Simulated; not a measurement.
**Sensitivity of the gradients in ThSiO₄ to the input**

Cell: a structure deposited in the COD, atoms as given.

```cif
data_ThSiO4
_symmetry_space_group_name_H-M 'I4_1/amd:1'
_symmetry_Int_Tables_number 141
_cell_length_a 7.1328
_cell_length_b 7.1328
_cell_length_c 6.3188
_cell_angle_alpha 90.000
_cell_angle_beta 90.000
_cell_angle_gamma 90.000
loop_
_atom_site_label
_atom_site_type_symbol
_atom_site_symmetry_multiplicity
_atom_site_Wyckoff_symbol
_atom_site_fract_x
_atom_site_fract_y
_atom_site_fract_z
Th Th 4 a 0.0000 0.5000 0.2500
Si Si 4 b 0.5000 0.0000 0.2500
O O 16 h 0.5000 0.3232 0.8354
```

One atom of each set is listed; the run and its k-mesh use a cell of 12 atoms with edges of 5.95, 5.95, 5.95 Å.

Reference run. All values are calculated (DFT, PBE, plane waves and PAW, scalar-relativistic, 420 eV cutoff, Γ-centred 5×5×5 k-points, Fermi–Dirac smearing 0.02 eV), not measured.

Q: The input is changed as follows: `scf.mixing.algorithm`: not typed → broyden; `scf.mixing.beta`: not typed → 0.05; `scf.initial_density.chi_scale`: not typed → 0.3. What happens to V_zz (10²¹ V/m²) and η?

A: 

| site | V_zz reference | η reference | V_zz changed | η changed |
| --- | --- | --- | --- | --- |
| Th | -10.78 | 0.00 | -10.77 | 0.00 |
| Si | -1.74 | 0.00 | -1.74 | 0.00 |
| O | 4.87 | 0.22 | 4.87 | 0.22 |

No V_zz moves by more than 0.01. Mixing, solver and start steer the path to self-consistency, not the state that is reached here. SCF iterations: 7 and 26.

On the reference run: At this cell the principal stresses reach 5 GPa in size with PBE, which can matter for small gradients. The largest force is 0.4 eV/Å, so the atoms aren't at the calculated equilibrium and relaxing them would move these values. Spin–orbit coupling is left out, which shifts gradients on Th by tens of per cent.

Timing: of two timed runs behind this (inputs of 12 atoms), the shorter needed 13 s of wall time and the longer 28 s, on one thread of AMD EPYC 7R43 (Zen 3). Launch command: `dft run input.yaml --threads 1 --pin off --max-ram 3072MiB --backend cpu --events-out ev --progress --plain --runs-dir out`. The hosts were shared, so the times are rough. The program was a development build.
